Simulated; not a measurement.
Input of a run:

Contents of input.yaml:

```yaml
crystal:
  lattice:
    - [0.0, 3.218, 3.218]
    - [3.218, 0.0, 3.218]
    - [3.218, 3.218, 0.0]
  atoms:
    - { symbol: La, position: [0.0, 0.0, 0.0] }
    - { symbol: Te, position: [0.5, 0.5, 0.5] }
hamiltonian:
  xc: r2scan
  pseudopotentials: { kind: paw }
  hubbard: { sites: [{ species: La, l: f, u_eff: 3.0 }] }
kpoints:
  mp_grid: { grid: [7, 7, 7] }
scf:
  occupations: { method: fermi_dirac, width: 0.05 }
output:
  forces: true
  stress: true
  eigenvalues: true
relax:
  f_tol: 0.01
  max_steps: 40
  cell: { stress_tol: 0.05 }
```

Potentials or basis: built-in PAW.

The run is started by

```console
$ dft run input.yaml --threads 2 --pin off --max-ram 5632MiB --backend cpu --events-out ev --progress --plain --runs-dir out
```

(1) What does it give for the relaxed volume?

(2) What does it give for the band gap on the k mesh?

(3) Estimate the space group after relaxing (to 0.05 Å).

(4) What does it give for the relaxed cell?

## Answers

(1) 34.51 Å³/atom.

(2) none (metal or under the smearing width).

(3) Fm-3m (No. 225).

(4) a = 4.604 Å, b = 4.604 Å, c = 4.604 Å, α = 60.00°, β = 60.00°, γ = 60.00°.

Caveat: the magnetic or orbital state may not be the lowest; U without spin polarisation on a metal has little footing; the PAW data sets come from PBE, with cores solved anew for the run's functional, which leaves a small shift of forces and pressure; the U is typed as a test and isn't derived for this compound.

Timing: the r2SCAN+U cell relaxation behind this (2 atoms in its input) took 12 s on 2 threads of Intel Xeon Platinum 8559C (Emerald Rapids), with a peak memory of 0.73 GiB. The host was shared, and the program was a development build.
